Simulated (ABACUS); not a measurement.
Crystal: CsO2.

```
Cs O
1.0
    -2.23850    2.23850    3.67500
     2.23850   -2.23850    3.67500
     2.23850    2.23850   -3.67500
Cs O
1 2
Direct
  0.00000 0.00000 0.00000
  0.58110 0.58110 0.00000
  0.41890 0.41890 0.00000
```

* Program: ABACUS 3.10.1
* Task: single point
* Functional: PBE
* Potentials or basis: PseudoDojo NC SR 0.4.1 PBE standard
* Cutoff: 1143 eV
* Density cutoff: 4572 eV
* Basis: plane waves
* k mesh: 8 × 8 × 8
* Occupations: fermi-dirac, width 0.05 eV
* Spin: no spin polarisation

On this cell: pressure 7.1 GPa; largest force 8.991 eV/Å; band gap on the k mesh none (metal or under the smearing width).

The same run follows on a disturbed copy (atoms moved at random, drawn with an rms of 0.05 Å):

```
Cs O
1.0
    -2.23850    2.23850    3.67500
     2.23850   -2.23850    3.67500
     2.23850    2.23850   -3.67500
Cs O
1 2
Direct
  0.99285 0.01039 0.00210
  0.57888 0.58809 0.01116
  0.41768 0.41028 0.00182
```

Question: What does the disturbed cell give?

Answer: The energy (extrapolated to zero smearing) moves by -54.6 meV/atom; pressure 5.8 GPa; largest force 7.214 eV/Å; band gap on the k mesh none (metal or under the smearing width).

Forces on the atoms (eV/Å):
```
Cs  -0.029  0.052 -0.042
O    0.305 -0.108  7.207
O   -0.276  0.056 -7.165
```

Stress tensor (GPa, compression positive):
```
-0.20 -0.04  0.85
-0.04 -0.24 -0.23
 0.85 -0.23 17.86
```

Caveats: an odd number of electrons without spin polarisation forces a metal; a magnetic or distorted state may lie lower.

Run times: of two timed runs behind this (PBE single point; inputs of 3 atoms), the shorter took 49 s of wall time and the longer 4 min, on 4 MPI ranks of AMD EPYC 7R43 (Zen 3). Launch command: `OMP_NUM_THREADS=1 mpirun -np 4 abacus > log`. The hosts were shared, so the times are rough.
